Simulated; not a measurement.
Runs of the program on SbAs. It takes space group R3m (No. 160, trigonal). Conventional cell: a = 4.065 Å, b = 4.065 Å, c = 11.150 Å, α = 90.00°, β = 90.00°, γ = 120.00°. Sb (site symmetry 3m) has 3 As at 2.73 Å as nearest neighbours. Around As (site symmetry 3m) lie 3 Sb at 2.73 Å. The cell is a database's computed one.

```tsv
task	level	cell	k mesh	cutoff (eV)	gap on the mesh (eV)	pressure (GPa)	relaxed volume (Å³/atom)	largest force (eV/Å)
relaxation of cell and atoms	PBEsol+D4	relaxed	8 × 8 × 8	-	-	0.0	(c)	-
relaxation of cell and atoms	BLYP+D4	relaxed	8 × 8 × 8	-	-	0.0	(b)	-
relaxation of cell and atoms	LDA	relaxed	8 × 8 × 8	-	-	0.0	24.52	-
phonons	PBEsol	as given	8 × 8 × 8	272	none	-	-	0.10
relaxation of cell and atoms	PBEsol	relaxed	8 × 8 × 8	-	-	0.0	25.06	0.01
phonons	LDA	as given	6 × 6 × 6	272	none	-	-	0.05
band structure	BLYP	as given	8 × 8 × 8	251	-	5.5	-	(a)
relaxation of cell and atoms	PBEsol+D3(BJ)	relaxed	8 × 8 × 8	-	-	0.0	23.73	0.01
```

Alike in all rows: potentials or basis all-electron LAPW, scalar-relativistic; no spin polarisation; smearing fermi-dirac 0.05 eV; basis error allowed 0.001 eV/atom.

Problem. Estimate the missing entries.

Solution. (a) 0.16; (b) 26.16; (c) 24.21.

Caveats: a metal's response needs a denser mesh (some runs); the k mesh is thin for a metal, which can move the energy by tens of meV per atom (some runs).

A k mesh can miss the band edges, and the runs leave out spin-orbit coupling on As, Sb.

A gap of «none» marks a metal or a gap under the smearing width.

Not every run made on this cell is shown here.

Run times: 8 timed runs behind this took 37 s to 6.5 min of wall time each (median 2.5 min), on one thread of various Arm Neoverse and Intel Xeon processors. For example: BLYP band structure (2 atoms), 37 s; BLYP+D4 cell relaxation (2 atoms), 81 s; PBEsol phonon run, 2.3 min; PBEsol cell relaxation (2 atoms), 2.6 min; PBEsol+D4 cell relaxation (2 atoms), 5.8 min; PBEsol+D3(BJ) cell relaxation (2 atoms), 6.5 min. This isn't a like-for-like benchmark. The hosts were shared, and the program was a development build.
